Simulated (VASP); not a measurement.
ScIn3 under changes of volume

One of the cells (22.623 Å³/atom); the others are scaled copies at fixed shape and fractional positions:

```xyz
4
Lattice="4.4895 0.0000 0.0000 0.0000 4.4895 0.0000 0.0000 0.0000 4.4895" Properties=species:S:1:pos:R:3 pbc="T T T"
In    2.2448    2.2448    0.0000
In    2.2448    0.0000    2.2448
In    0.0000    2.2448    2.2448
Sc    0.0000    0.0000    0.0000
```

| Property | Result |
| --- | --- |
| Program | VASP 6.6.1 |
| Functional | PBE |
| Potentials or basis | VASP PAW PBE potentials, release 64 (In_d, Sc_sv) |
| Cutoff | 520 eV |
| k mesh | 6 × 6 × 6 |
| Occupations | fermi-dirac, width 0.05 eV |
| Spin | no spin polarisation |

| volume (Å³/atom) | energy over the lowest point (meV/atom) | pressure (GPa) |
| --- | --- | --- |
| 20.848 | 61.77 | 8.6 |
| 21.292 | 40.25 | 6.7 |
| 21.736 | 23.84 | 5.0 |
| 22.623 | 4.45 | 2.0 |
| 23.066 | ? | ? |
| 23.510 | 0.00 | -0.4 |

What does the run at 23.066 Å³/atom give?

Energy over the lowest point 0.55 meV/atom; pressure 0.7 GPa.

Worked out: A Birch-Murnaghan fit of order 3 (a polynomial in V^(-2/3)) to the other rows has its minimum at 23.36 Å³/atom with B0 = V·E''(V) = 60 GPa and B' = 4.5. It gives 0.55 meV/atom at 23.066 Å³/atom, against the run's 0.55, and -dE/dV = 0.8 GPa, against 0.7.

Energies are extrapolated to zero smearing.

Time and hardware: 6 timed runs behind this (PBE equation of state; inputs of 4 atoms) took 39 to 60 s of wall time each (median 53 s), on one MPI rank of Intel Xeon Platinum 8488C (Sapphire Rapids). Launch command: `mpirun -np 1 vasp_std > vasp.out`. The hosts were shared with other jobs.
